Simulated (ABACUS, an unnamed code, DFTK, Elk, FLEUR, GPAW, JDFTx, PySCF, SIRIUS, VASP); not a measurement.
# One calculation of TePb, 10 ways

```xyz
2
Lattice="0.0000 3.2310 3.2310 3.2310 0.0000 3.2310 3.2310 3.2310 0.0000" Properties=species:S:1:pos:R:3 pbc="T T T"
Pb    0.0000    0.0000    0.0000
Te    3.2310    3.2310    3.2310
```

Alike in all runs: task equation of state; functional PBEsol; k mesh 7 × 7 × 7; occupations fermi-dirac, width 0.05 eV; no spin polarisation; no spin-orbit coupling.

```json
{"program and potentials": "ABACUS, PseudoDojo NC SR 0.4.1 PBEsol standard, plane waves", "plane-wave cutoff (eV)": "1129", "notes": "-", "equilibrium volume (Å³/atom)": "33.44", "bulk modulus (GPa)": "44.9"}
{"program and potentials": "DFTK, PseudoDojo SR PBEsol 0.4.1 standard (PBEsol)", "plane-wave cutoff (eV)": "1088", "notes": "-", "equilibrium volume (Å³/atom)": "33.45", "bulk modulus (GPa)": "44.9"}
{"program and potentials": "Elk, all-electron APW+lo, large basis", "plane-wave cutoff (eV)": "-", "notes": "-", "equilibrium volume (Å³/atom)": "33.45", "bulk modulus (GPa)": "44.7"}
{"program and potentials": "SIRIUS, PseudoDojo 0.4.1 PBEsol standard (scalar relativistic)", "plane-wave cutoff (eV)": "1102", "notes": "-", "equilibrium volume (Å³/atom)": "33.44", "bulk modulus (GPa)": "44.9"}
{"program and potentials": "JDFTx, PseudoDojo-SR-PBEsol-0.4.1-standard with smoothed tails", "plane-wave cutoff (eV)": "1088", "notes": "-", "equilibrium volume (Å³/atom)": "33.45", "bulk modulus (GPa)": "44.9"}
{"program and potentials": "PySCF, DZVP-MOLOPT-SR/GTH-PBE (potentials made for PBE)", "plane-wave cutoff (eV)": "-", "notes": "atomic basis; potentials made for PBE", "equilibrium volume (Å³/atom)": "34.51", "bulk modulus (GPa)": "42.4"}
{"program and potentials": "VASP, PBE PAW files Pb_d, Te, 520 eV", "plane-wave cutoff (eV)": "520", "notes": "potentials made for PBE", "equilibrium volume (Å³/atom)": "33.43", "bulk modulus (GPa)": "44.8"}
{"program and potentials": "unnamed code, all-electron LAPW, scalar-relativistic", "plane-wave cutoff (eV)": "-", "notes": "-", "equilibrium volume (Å³/atom)": "33.42", "bulk modulus (GPa)": "44.8"}
{"program and potentials": "FLEUR, all-electron, FLAPW", "plane-wave cutoff (eV)": "-", "notes": "-", "equilibrium volume (Å³/atom)": "33.44", "bulk modulus (GPa)": "44.8"}
{"program and potentials": "GPAW, PAW data sets generated for this functional", "plane-wave cutoff (eV)": "600", "notes": "-", "equilibrium volume (Å³/atom)": "33.20", "bulk modulus (GPa)": "45.0"}
```

The equilibrium volume spans 33.20 (GPAW, PAW data sets generated for this functional) to 34.51 Å³/atom (PySCF, DZVP-MOLOPT-SR/GTH-PBE (potentials made for PBE)), with all-electron results at 33.42 to 33.45. The bulk modulus spans 42.4 (PySCF, DZVP-MOLOPT-SR/GTH-PBE (potentials made for PBE)) to 45.0 GPa (GPAW, PAW data sets generated for this functional), with all-electron results at 44.7 to 44.8. The bulk modulus of PySCF, DZVP-MOLOPT-SR/GTH-PBE (potentials made for PBE) lies far from the others; the cause wasn't traced. Rows in atomic bases carry the error of their basis and grid, which can be large.

The functional is the same throughout but for its coding, so the spread measures potentials, basis and numerics; runs on potential files found faulty are left out.

Timing: PBEsol equation of state in the unnamed code, 61 s on one thread. Time covers all that its run computed. The hosts were shared with other jobs. The unnamed code was a development build.
